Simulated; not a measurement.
Runs of the program on YAu. Symmetry: Pm-3m, No. 221, cubic system. The conventional cell has a = 3.559 Å, b = 3.559 Å, c = 3.559 Å, α = 90.00°, β = 90.00°, γ = 90.00°. Around Au (site symmetry m-3m) lie 8 Y at 3.08 Å. Around Y (site symmetry m-3m) lie 8 Au at 3.08 Å.

```csv
task,level,k mesh,cutoff (eV),smearing,basis error allowed,mesh quality,gap on the mesh (eV),pressure (GPa)
single point,PBE,3 × 3 × 3,179,fermi-dirac 0.02 eV,0.002 eV/atom,coarse,none,(a)
single point,RPBE,8 × 8 × 8,194,gaussian 0.05 eV,0.001 eV/atom,not flagged,none,5.9
single point,PBEsol,8 × 8 × 8,193,gaussian 0.02 eV,0.001 eV/atom,not flagged,none,-1.1
phonons,PBE+D3(BJ),6 × 6 × 6,206,methfessel-paxton 0.2 eV,0.001 eV/atom,coarse,none,-
```

Alike in all rows: potentials or basis all-electron LAPW, scalar-relativistic; no spin polarisation; cell as given.

**Question.** Estimate the missing entries.

**Answer.** (a) 4.7.

Caveats: some runs use coarse meshes; the k mesh is thin for a metal, which can move the energy by tens of meV per atom (some runs); a metal's response needs a denser mesh (some runs); pairwise dispersion overbinds metals, which lowers pressure and volume (some runs).

A k mesh can miss the band edges, and the runs leave out spin-orbit coupling on Au, Y.

A gap of «none» marks a metal or a gap under the smearing width.

Wall-clock times: PBE single point (2 atoms), 2.9 s; PBEsol single point (2 atoms), 13 s; RPBE single point (2 atoms), 15 s; PBE+D3(BJ) phonon run, 41 s. They ran on one thread of Arm Neoverse V2. Each time covers all that its run computed. The hosts were shared, so the times are rough. The program was a development build.
